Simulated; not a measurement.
GaSb: the effect of functional

Crystal: GaSb.

```
Sb Ga
1.0
    -2.77167    2.77167    1.60124
     2.77167   -2.77167    1.60124
     2.77167    2.77167   -1.60124
Sb Ga
1 1
Direct
  0.00000 0.00000 0.00000
  0.75000 0.25000 0.50000
```

Measurements of this composition are mostly on another form, of space group No. 216.

The cell isn't the ideal one: volume scaled by 1.02.

Alike in all runs:

```yaml
Program: an electronic-structure code
Task: single point
Potentials_or_basis: all-electron LAPW, scalar-relativistic
Basis_error_allowed: 0.001 eV/atom
k_mesh: 10 × 10 × 10
Occupations: fermi-dirac, width 0.05 eV
Spin: no spin polarisation
```

| functional | cutoff | pressure (GPa) |
| --- | --- | --- |
| LDA | 225 eV (chosen from the basis error) | -5.1 |
| PBEsol | 224 eV (chosen from the basis error) | ? |
| r2SCAN | 224 eV (chosen from the basis error) | -2.5 |

What does the run with functional PBEsol give?

Pressure -3.8 GPa.

Runs at the PBE level aren't shown here.

Wall times with 2 atoms in the input: PBEsol single point, 47 s; LDA single point, 50 s; r2SCAN single point, 57 s. They ran on one thread of Arm Neoverse V1. Each time covers all that its run computed. The hosts were shared with other jobs. The program was a development build.
